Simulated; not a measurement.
The following input was run with an electronic-structure code.

```yaml
crystal:
  lattice:
    - [5.086, 0.0, 0.0]
    - [0.0, 5.119, 2.9495]
    - [0.0, -5.119, 2.9495]
  atoms:
    - { symbol: Cs, position: [0.75, 0.3275, 0.6725] }
    - { symbol: Cs, position: [0.25, 0.6725, 0.3275] }
    - { symbol: Cu, position: [0.0, 0.9938, 0.9938] }
    - { symbol: Cu, position: [0.5, 0.9938, 0.9938] }
    - { symbol: O, position: [0.75, 0.8663, 0.1321] }
    - { symbol: O, position: [0.25, 0.1321, 0.8663] }
basis:
  ecutwfc: 420
kpoints:
  mp_grid: { grid: [4, 4, 4] }
hamiltonian:
  xc: pbe
scf:
  occupations: { method: gaussian, width: 0.1 }
output:
  forces: true
  stress: true
  eigenvalues: true
relax:
  adjacent_minimum: "off"
  f_tol: 0.05
  max_steps: 80
  cell: { stress_tol: 0.5 }
```

Command:
```bash
dft run input.yaml --threads 1 --pin off --max-ram 2560MiB --backend cpu --events-out ev --progress --plain --runs-dir out
```

Computed with DFT PBE, scalar-relativistic, plane waves, PAW.

Abridged output:

```
Pseudopotentials: kind: paw
Pseudopotential: Cs, paw, valence charge 9, recommended cutoff 420 eV (normal)
Pseudopotential: Cu, paw, valence charge 19, recommended cutoff 420 eV (normal)
Pseudopotential: O, paw, valence charge 6, recommended cutoff 420 eV (normal)
Functional definition: PBE
Crystal: 6 atoms, lattice volume = 153.582 Å³
Basis set: ecut = 420 eV, 2953 PW (Γ), exchange–correlation on 72×80×80 points (8 copies of the dense FFT grid, shifted against one another)
Bands: 41, of which v1, the nominal top of the filled ones, is band 34 counted from 1 (33 counted from 0)
Symmetry: 4 space group operations
Space group: Ama2 (ITA 40), of the structure as read, at distance tolerance 5.4e-5 Å
k-points: 21 of 64 (time reversal used)
Initial density: superposition of atomic densities (neutral atoms: chi_scale 0, normalization atom), corrected by the library's trained network
Initial wavefunctions: pseudopotential atomic-orbital guess
Functional: x = pbe(κ = 0.804, μ = 0.21951497), c = pbe(β = 0.06672455)
SCF iter   1: F=—  HF=-25727.483756 eV  |F-HF|=—  |Δ(HF+E_count)|=         —  Δρ=2.06e-3  dr2=3.21e-3  ethr=1.77e-3  ⟨swp⟩=7.4  Hψ=3675  notcnv=0
SCF iter   2: F=—  HF=-25727.485064 eV  |F-HF|=—  |Δ(HF+E_count)|=   1.31e-3  Δρ=1.52e-3  dr2=2.29e-3  ethr=4.72e-6  ⟨swp⟩=2.3  Hψ=1577  notcnv=0
SCF iter   3: F=—  HF=-25727.484887 eV  |F-HF|=—  |Δ(HF+E_count)|=   1.77e-4  Δρ=9.72e-4  dr2=7.78e-4  ethr=3.37e-6  ⟨swp⟩=2.0  Hψ=1142  notcnv=0
SCF iter   4: F=—  HF=-25727.484990 eV  |F-HF|=—  |Δ(HF+E_count)|=   1.03e-4  Δρ=4.38e-4  dr2=1.85e-4  ethr=1.14e-6  ⟨swp⟩=2.4  Hψ=1177  notcnv=0
SCF iter   5: F=—  HF=-25727.485052 eV  |F-HF|=—  |Δ(HF+E_count)|=   6.25e-5  Δρ=1.32e-4  dr2=2.30e-5  ethr=2.72e-7  ⟨swp⟩=2.1  Hψ=1162  notcnv=0
SCF iter   6: F=—  HF=-25727.485032 eV  |F-HF|=—  |Δ(HF+E_count)|=   2.05e-5  Δρ=5.83e-5  dr2=4.59e-6  ethr=3.39e-8  ⟨swp⟩=2.0  Hψ=1284  notcnv=0
SCF iter   7: F=—  HF=-25727.485032 eV  |F-HF|=—  |Δ(HF+E_count)|=   7.60e-9  Δρ=1.91e-5  dr2=4.46e-7  ethr=6.75e-9  ⟨swp⟩=2.0  Hψ=1311  notcnv=0
SCF iter   8: F=-25727.485032 eV  HF=-25727.485032 eV  |F-HF|=8.95e-9  |Δ(HF+E_count)|=   2.47e-7  Δρ=2.69e-6  dr2=2.15e-8  ethr=1.47e-10  ⟨swp⟩=7.9  Hψ=3988  notcnv=0
SCF 1 converged in 8 iterations: F = -25727.485032 eV  dr2 = 2.15e-8
relax step   1: F+E_penalty+E_count = -25727.48503214 eV  Δ(F+E_penalty+E_count) = +0.000e0 eV  max|allowed force component| = 6.620e-1 eV/Å  Δτ_max = 0.0000 Å  P = +0.280 GPa  Ω = 153.582 Å³  (8 SCF iters, dr2 threshold 1.00e-7 eV, accepted)
Crystal: 6 atoms, lattice volume = 163.011 Å³
Basis set: ecut = 420 eV, 3199 PW (Γ), exchange–correlation on 72×80×80 points (8 copies of the dense FFT grid, shifted against one another)
Initial density: handed on by an earlier stage of this run
Initial wavefunctions: those handed on with the density
SCF iter   1: F=—  HF=-25727.624717 eV  |F-HF|=—  |Δ(HF+E_count)|=         —  Δρ=1.03e-2  dr2=1.93e-1  ethr=2.82e-4  ⟨swp⟩=2.0  Hψ=4172  notcnv=0
SCF iter   2: F=—  HF=-25727.594743 eV  |F-HF|=—  |Δ(HF+E_count)|=   3.00e-2  Δρ=7.68e-3  dr2=7.09e-2  ethr=2.82e-4  ⟨swp⟩=2.4  Hψ=1352  notcnv=0
SCF iter   3: F=—  HF=-25727.584733 eV  |F-HF|=—  |Δ(HF+E_count)|=   1.00e-2  Δρ=4.83e-3  dr2=4.08e-2  ethr=1.04e-4  ⟨swp⟩=2.0  Hψ=1381  notcnv=0  defer=9
SCF iter   4: F=—  HF=-25727.577295 eV  |F-HF|=—  |Δ(HF+E_count)|=   7.44e-3  Δρ=1.90e-3  dr2=9.41e-3  ethr=6.00e-5  ⟨swp⟩=2.0  Hψ=1205  notcnv=0  defer=9
SCF iter   5: F=—  HF=-25727.575376 eV  |F-HF|=—  |Δ(HF+E_count)|=   1.92e-3  Δρ=7.74e-4  dr2=1.39e-3  ethr=1.38e-5  ⟨swp⟩=2.1  Hψ=1203  notcnv=0  defer=9
SCF iter   6: F=—  HF=-25727.575360 eV  |F-HF|=—  |Δ(HF+E_count)|=   1.54e-5  Δρ=1.55e-4  dr2=1.07e-4  ethr=2.04e-6  ⟨swp⟩=2.1  Hψ=1180  notcnv=0  defer=9
SCF iter   7: F=—  HF=-25727.575387 eV  |F-HF|=—  |Δ(HF+E_count)|=   2.63e-5  Δρ=1.70e-4  dr2=3.35e-5  ethr=1.57e-7  ⟨swp⟩=2.0  Hψ=1237  notcnv=0  defer=15
SCF iter   8: F=—  HF=-25727.575400 eV  |F-HF|=—  |Δ(HF+E_count)|=   1.29e-5  Δρ=2.50e-5  dr2=8.14e-7  ethr=4.92e-8  ⟨swp⟩=2.0  Hψ=1261  notcnv=0  defer=15
SCF iter   9: F=-25727.575401 eV  HF=-25727.575401 eV  |F-HF|=8.31e-8  |Δ(HF+E_count)|=   1.19e-6  Δρ=1.20e-5  dr2=2.00e-7  ethr=8.82e-10  ⟨swp⟩=10.0  Hψ=4003  notcnv=0
SCF 2 converged in 9 iterations: F = -25727.575401 eV  dr2 = 2.00e-7
relax step   2: F+E_penalty+E_count = -25727.57540085 eV  Δ(F+E_penalty+E_count) = -9.037e-2 eV  max|allowed force component| = 3.091e-1 eV/Å  Δτ_max = 0.1629 Å  P = -0.441 GPa  Ω = 163.011 Å³  energy of the carried Pulay correction = -1.016e-2 eV  (9 SCF iters, dr2 threshold 6.00e-7 eV, accepted)
Crystal: 6 atoms, lattice volume = 163.232 Å³
Basis set: ecut = 420 eV, 3183 PW (Γ), exchange–correlation on 72×80×80 points (8 copies of the dense FFT grid, shifted against one another)
SCF iter   1: F=—  HF=-25727.583956 eV  |F-HF|=—  |Δ(HF+E_count)|=         —  Δρ=2.66e-3  dr2=6.23e-3  ethr=8.61e-6  ⟨swp⟩=2.0  Hψ=3913  notcnv=0
SCF iter   2: F=—  HF=-25727.583303 eV  |F-HF|=—  |Δ(HF+E_count)|=   6.53e-4  Δρ=1.68e-3  dr2=2.62e-3  ethr=8.61e-6  ⟨swp⟩=2.0  Hψ=1365  notcnv=0
SCF iter   3: F=—  HF=-25727.582841 eV  |F-HF|=—  |Δ(HF+E_count)|=   4.62e-4  Δρ=9.43e-4  dr2=6.73e-4  ethr=3.86e-6  ⟨swp⟩=2.0  Hψ=1197  notcnv=0
SCF iter   4: F=—  HF=-25727.582765 eV  |F-HF|=—  |Δ(HF+E_count)|=   7.63e-5  Δρ=3.85e-4  dr2=9.67e-5  ethr=9.90e-7  ⟨swp⟩=2.0  Hψ=1099  notcnv=0
SCF iter   5: F=—  HF=-25727.582680 eV  |F-HF|=—  |Δ(HF+E_count)|=   8.44e-5  Δρ=1.07e-4  dr2=1.56e-5  ethr=1.42e-7  ⟨swp⟩=2.0  Hψ=1194  notcnv=0
SCF iter   6: F=—  HF=-25727.582683 eV  |F-HF|=—  |Δ(HF+E_count)|=   2.93e-6  Δρ=1.59e-5  dr2=7.91e-7  ethr=2.30e-8  ⟨swp⟩=2.2  Hψ=1228  notcnv=0
SCF iter   7: F=-25727.582684 eV  HF=-25727.582684 eV  |F-HF|=2.36e-7  |Δ(HF+E_count)|=   5.50e-7  Δρ=1.79e-5  dr2=4.16e-7  ethr=8.82e-10  ⟨swp⟩=6.0  Hψ=3671  notcnv=0
SCF 3 converged in 7 iterations: F = -25727.582684 eV  dr2 = 4.16e-7
relax step   3: F+E_penalty+E_count = -25727.58268366 eV  Δ(F+E_penalty+E_count) = -7.283e-3 eV  max|allowed force component| = 7.243e-2 eV/Å  Δτ_max = 0.0189 Å  P = -0.111 GPa  Ω = 163.232 Å³  energy of the carried Pulay correction = -1.039e-2 eV  (7 SCF iters, dr2 threshold 6.00e-7 eV, accepted)
Crystal: 6 atoms, lattice volume = 163.037 Å³
Basis set: ecut = 420 eV, 3171 PW (Γ), exchange–correlation on 72×80×80 points (8 copies of the dense FFT grid, shifted against one another)
SCF iter   1: F=—  HF=-25727.584321 eV  |F-HF|=—  |Δ(HF+E_count)|=         —  Δρ=1.24e-3  dr2=1.36e-3  ethr=2.00e-6  ⟨swp⟩=2.0  Hψ=3922  notcnv=0
SCF iter   2: F=—  HF=-25727.584226 eV  |F-HF|=—  |Δ(HF+E_count)|=   9.57e-5  Δρ=9.34e-4  dr2=7.81e-4  ethr=2.00e-6  ⟨swp⟩=2.0  Hψ=1347  notcnv=0
SCF iter   3: F=—  HF=-25727.584061 eV  |F-HF|=—  |Δ(HF+E_count)|=   1.65e-4  Δρ=4.47e-4  dr2=1.72e-4  ethr=1.15e-6  ⟨swp⟩=2.0  Hψ=1213  notcnv=0
SCF iter   4: F=—  HF=-25727.584008 eV  |F-HF|=—  |Δ(HF+E_count)|=   5.29e-5  Δρ=1.68e-4  dr2=2.68e-5  ethr=2.53e-7  ⟨swp⟩=2.0  Hψ=1052  notcnv=0
SCF iter   5: F=—  HF=-25727.584005 eV  |F-HF|=—  |Δ(HF+E_count)|=   2.82e-6  Δρ=5.16e-5  dr2=5.82e-6  ethr=3.95e-8  ⟨swp⟩=2.0  Hψ=1197  notcnv=0
SCF iter   6: F=—  HF=-25727.584006 eV  |F-HF|=—  |Δ(HF+E_count)|=   4.98e-7  Δρ=1.34e-5  dr2=3.47e-7  ethr=8.55e-9  ⟨swp⟩=2.1  Hψ=1290  notcnv=0
SCF iter   7: F=-25727.584006 eV  HF=-25727.584006 eV  |F-HF|=1.12e-7  |Δ(HF+E_count)|=   2.00e-7  Δρ=1.23e-5  dr2=2.00e-7  ethr=4.82e-10  ⟨swp⟩=5.6  Hψ=3359  notcnv=0
SCF 4 converged in 7 iterations: F = -25727.584006 eV  dr2 = 2.00e-7
relax step   4: F+E_penalty+E_count = -25727.58400604 eV  Δ(F+E_penalty+E_count) = -1.322e-3 eV  max|allowed force component| = 7.075e-3 eV/Å  Δτ_max = 0.0077 Å  P = +0.036 GPa  Ω = 163.037 Å³  energy of the carried Pulay correction = -1.019e-2 eV  (7 SCF iters, dr2 threshold 3.28e-7 eV, accepted)
Basis set: ecut = 420 eV, 3171 PW (Γ), exchange–correlation on 72×90×90 points (8 copies of the dense FFT grid, shifted against one another)
Initial wavefunctions: pseudopotential atomic-orbital guess (no wavefunctions were taken with the density)
SCF iter   1: F=—  HF=-25727.578903 eV  |F-HF|=—  |Δ(HF+E_count)|=         —  Δρ=6.62e-4  dr2=6.01e-5  ethr=8.17e-7  ⟨swp⟩=3.0  Hψ=5576  notcnv=0
SCF iter   2: F=—  HF=-25727.592498 eV  |F-HF|=—  |Δ(HF+E_count)|=   1.36e-2  Δρ=3.45e-4  dr2=2.91e-5  ethr=8.84e-8  ⟨swp⟩=2.0  Hψ=1377  notcnv=0
SCF iter   3: F=—  HF=-25727.596385 eV  |F-HF|=—  |Δ(HF+E_count)|=   3.89e-3  Δρ=1.90e-4  dr2=5.15e-6  ethr=4.28e-8  ⟨swp⟩=2.0  Hψ=1311  notcnv=0
SCF iter   4: F=—  HF=-25727.598084 eV  |F-HF|=—  |Δ(HF+E_count)|=   1.70e-3  Δρ=1.20e-4  dr2=9.54e-6  ethr=7.57e-9  ⟨swp⟩=2.0  Hψ=1562  notcnv=0
SCF iter   5: F=—  HF=-25727.598381 eV  |F-HF|=—  |Δ(HF+E_count)|=   2.98e-4  Δρ=1.74e-5  dr2=3.10e-7  ethr=7.57e-9  ⟨swp⟩=2.0  Hψ=1197  notcnv=0
SCF iter   6: F=—  HF=-25727.598387 eV  |F-HF|=—  |Δ(HF+E_count)|=   5.29e-6  Δρ=4.08e-6  dr2=5.50e-8  ethr=4.56e-10  ⟨swp⟩=2.0  Hψ=1365  notcnv=0
SCF iter   7: F=—  HF=-25727.598387 eV  |F-HF|=—  |Δ(HF+E_count)|=   1.26e-7  Δρ=3.75e-6  dr2=2.01e-8  ethr=8.10e-11  ⟨swp⟩=2.0  Hψ=1392  notcnv=0
SCF iter   8: F=-25727.598387 eV  HF=-25727.598387 eV  |F-HF|=2.15e-10  |Δ(HF+E_count)|=   4.31e-9  Δρ=8.44e-7  dr2=1.12e-9  ethr=8.82e-12  ⟨swp⟩=3.6  Hψ=3208  notcnv=0
SCF 5 converged in 8 iterations: F = -25727.598387 eV  dr2 = 1.12e-9
SCF converged after 8 iterations
Free energy (F): -25727.598387 eV
Harris-Foulkes:  -25727.598387 eV  (|F-HF|=2.15e-10)
Internal energy: -25727.598387 eV  (E = F + TS)
E sigma→0 (E₀):  -25727.598387 eV
Fermi energy:    6.847879 eV
--- Per-component energies (eV) ---
  E_band       = -1204.075307
  E_kinetic    = 1231.421675
  E_local      = -16094.104031  (includes V_loc(G=0)·N_el)
  E_nonlocal   = 937.628784
  E_hartree    = 7203.208955
  E_xc         = -674.368311
  E_vxc        = -670.875108  (∫ρ·V_xc dr)
  E_paw        = -13774.131579  (= ΣΔE_a)
  E_vpaw       = -1014.567438  (= ΣTr[D̂ρ^β])
  E_aug_tail   = 0.005198  (compensation charges beyond the density's cutoff)
  E_ewald      = -4557.259077
  E_smearing   =  0.000000  (= −TS)
--- Forces (eV/Å), atoms counted from 1 ---
  atom   1  Cs     0.00000000     0.00406887     0.00118360
  atom   2  Cs     0.00000000    -0.00406887     0.00118360
  atom   3  Cu     0.00000000     0.00000000     0.00392364
  atom   4  Cu     0.00000000     0.00000000     0.00392364
  atom   5  O      0.00000000    -0.00922402    -0.00510748
  atom   6  O      0.00000000     0.00922402    -0.00510748
--- Stress (GPa, compression-positive) ---
        0.206276       0.000000       0.000000
        0.000000       0.224259       0.000000
        0.000000       0.000000       0.080063
  P = ⅓ Tr σ = 0.1702 GPa (1.702 kbar)
--- Band table (eV; the first three rows and the last of 21) ---
  k-point 0: bands = ["-105.7541", "-105.7491", "-63.3388", "-63.2990", "-63.0876", "-63.0589", "-63.0090", "-63.0039", "-15.8916", "-15.7335", "-11.6428", "-11.2295", "-3.0403", "-2.9763", "-2.8370", "-2.6101", "-2.4171", "-2.3556", "1.0489", "1.0629", "2.3791", "2.9098", "2.9421", "3.0382", "3.4914", "3.9585", "4.1037", "4.2664", "4.4378", "4.4482", "4.5080", "4.6929", "6.1074", "6.2482", "7.4508", "7.6625", "8.7022", "10.3224", "10.8028", "10.8076", "11.1841"]
  k-point 1: bands = ["-105.7541", "-105.7491", "-63.3388", "-63.2990", "-63.0876", "-63.0589", "-63.0090", "-63.0039", "-15.8655", "-15.7533", "-11.6684", "-11.2329", "-2.8951", "-2.8950", "-2.8725", "-2.6204", "-2.4988", "-2.3207", "1.0081", "1.0570", "2.2432", "2.9330", "2.9614", "3.0969", "3.3440", "3.9344", "4.1124", "4.2769", "4.4483", "4.4637", "4.4923", "4.6930", "5.9852", "6.2063", "7.4673", "8.0679", "8.9312", "10.0133", "10.4818", "10.6139", "11.1142"]
  k-point 2: bands = ["-105.7541", "-105.7491", "-63.3388", "-63.2990", "-63.0876", "-63.0589", "-63.0091", "-63.0039", "-15.8134", "-15.7991", "-11.6939", "-11.2362", "-2.9001", "-2.7864", "-2.7213", "-2.6725", "-2.4579", "-2.4283", "0.9669", "1.0584", "2.0952", "2.9511", "2.9827", "3.1908", "3.1966", "3.9031", "4.1123", "4.2860", "4.4407", "4.4811", "4.4873", "4.6930", "5.8631", "6.1645", "7.6709", "8.5929", "8.9056", "9.2752", "10.4301", "11.1113", "11.3518"]
  k-point 20: bands = ["-105.7516", "-105.7516", "-63.3182", "-63.3182", "-63.0740", "-63.0740", "-63.0065", "-63.0065", "-15.8028", "-15.8028", "-11.4476", "-11.4476", "-3.0917", "-3.0917", "-2.7138", "-2.7138", "-2.5173", "-2.5173", "1.4452", "1.4452", "2.2552", "2.2552", "2.7867", "2.7867", "4.1009", "4.1009", "4.2097", "4.2097", "4.4060", "4.4060", "5.1296", "5.1296", "5.4646", "5.4646", "8.9793", "8.9793", "9.5876", "9.5876", "10.7300", "10.7300", "11.1546"]
--- Relaxed structure (4 steps of the walk, 4 accepted, 1 SCFs on fresh bases) ---
  F+E_penalty+E_count = -25727.59838681 eV   max|allowed force component| = 9.224e-3 eV/Å   (the final SCF, on the basis selected at the relaxed cell)
  cell:  # Å, volume = 163.0369 Å³
    - [5.09470029, 0.0, 0.0]
    - [0.0, 5.31324785, 3.01146025]
    - [0.0, -5.31324785, 3.01146025]
  atoms:
    - { symbol: Cs, position: [0.75, 0.30979795, 0.68535336] }
    - { symbol: Cs, position: [0.25, 0.68535336, 0.30979795] }
    - { symbol: Cu, position: [0.0, 0.99756477, 0.99756477] }
    - { symbol: Cu, position: [0.5, 0.99756477, 0.99756477] }
    - { symbol: O, position: [0.75, 0.87358213, 0.12213700] }
    - { symbol: O, position: [0.25, 0.12213700, 0.87358213] }
```

The relaxation met its thresholds.

The k mesh is coarse.

Cost: the PBE cell relaxation behind this (6 atoms in its input) took 66 s on one thread (processor not recorded). The program was a development build.
